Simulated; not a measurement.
**TaRe under pressure: fit and missing row**

TaRe, Cmmm, a = 3.196 Å, b = 4.593 Å, c = 4.466 Å. The structure is a Materials Project entry; whether it is the stable form wasn't checked. The program: PBE, PAW, 420 eV, Γ-centred 16×16×10 mesh on 2 atoms, Gaussian smearing 0.10 eV; no spin polarisation. Cell and atoms are relaxed at each pressure, and no other structure is tried, so the rows at high pressure may lie past a change of phase.

```tsv
V (Å³/atom)	P (GPa)
14.011	60.00
14.982	29.97
15.606	15.03
?	7.99
16.218	2.99
16.390	0.00
16.574	-3.00
```

Take V0 = 16.390 Å³/atom, fit the third-order Birch–Murnaghan form to the other rows, and predict the missing volume.

With the Eulerian strain f = ½[(V0/V)^(2/3) − 1] and y = P/[3f(1 + 2f)^(5/2)], the form is the line y = B0 + 1.5 B0 (B0′ − 4) f. Rows (f, y): 0.05511, 279.4; 0.03086, 278.7; 0.01661, 278.0; 0.00353, 277.4; -0.00371, 274.6. Means f = 0.02048, y = 277.62; Σ(Δf)² = 0.002194, ΣΔfΔy = 0.1482; the slope is their ratio. y = 276.2 + 67.52 f GPa, so B0 = 276.2 GPa and B0′ = 4 + 2 × (67.52)/(3 × 276.2) = 4.16. P = 7.99 GPa is met at f = 0.00919 (y = 276.82), so V = V0 (1 + 2f)^(−3/2) = 15.948 Å³/atom. The run gave 15.949 Å³/atom, so the fit is 0.001 Å³/atom too low, within the rms miss on the fitted rows (0.002 Å³/atom).

Spin–orbit coupling is left out, which can shift energies with elements as heavy as these.

Time and hardware: 7 of the runs behind this (inputs of 2 atoms) needed 61 s to 1.9 min of wall time each (median 89 s), on one thread (processor not recorded). Of these: PBE cell relaxation, 1.9 min. The program was a development build.
